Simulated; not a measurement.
## From the elastic tensor of HfRh₃ to moduli and sound speeds

Theory: DFT PBEsol, scalar-relativistic, plane waves, PAW. Cutoff 420 eV, 12×12×12 k-points (Γ-centred), Fermi-Dirac smearing of 0.15 eV. No spin polarisation.

Symmetry: Pm-3m, No. 221, cubic system. The conventional cell has a = 3.897 Å, b = 3.897 Å, c = 3.897 Å, α = 90.00°, β = 90.00°, γ = 90.00°. Around Hf (site symmetry m-3m) lie 12 Rh at 2.76 Å. Rh (site symmetry 4/mmm) is surrounded by 4 Hf at 2.76 Å and 8 Rh at 2.76 Å.

In a metal, frequencies and elastic constants depend on the k mesh and the smearing, soft modes and shear constants most. Spin–orbit coupling is left out, which can shift energies with elements as heavy as these.

Relaxed-ion constants (GPa, on the Cartesian axes of the calculation):
C11 = 350.0, C12 = 189.9, C13 = 189.9, C22 = 350.0, C23 = 189.9, C33 = 350.0, C44 = 164.1, C55 = 164.1, C66 = 164.1 GPa; the others vanish.

Density 13.665 g/cm³; 4 atoms in 59.20 Å³.

The values that follow are for a polycrystal of randomly turned grains, by Hill's mean where one number stands.

With S = C⁻¹: B_V = (C11+C22+C33+2(C12+C13+C23))/9, G_V = (C11+C22+C33−C12−C13−C23+3(C44+C55+C66))/15, 1/B_R = S11+S22+S33+2(S12+S13+S23), 15/G_R = 4(S11+S22+S33−S12−S13−S23)+3(S44+S55+S66); Hill is their mean. Then v_l = √((B+4G/3)/ρ), v_t = √(G/ρ), v_m = [(2/v_t³+1/v_l³)/3]^(−1/3) and Θ = (ħ/k_B)·v_m·(6π²n/V)^(1/3) for n atoms in the volume V; E = 9BG/(3B+G), ν = (3B−2G)/(2(3B+G)) and A^U = 5G_V/G_R + B_V/B_R − 6.

| Item | Value |
| --- | --- |
| Bulk modulus, Voigt / Reuss / Hill | 243.2 / 243.2 / 243.2 GPa |
| Shear modulus, Voigt / Reuss / Hill | 130.5 / 115.6 / 123.1 GPa |
| Young's modulus | 316 GPa |
| Poisson ratio | 0.284 |
| Pugh ratio B/G | 1.98 (over 1.75, the rule of thumb for ductile) |
| Universal anisotropy index | 0.65 |
| Longitudinal and transverse sound speeds | 5460 and 3001 m/s |
| Debye temperature from the mean sound speed | 406 K |

Cost: 1 run of about 2.9 core-minutes, on Arm Neoverse V2 (shared hosts).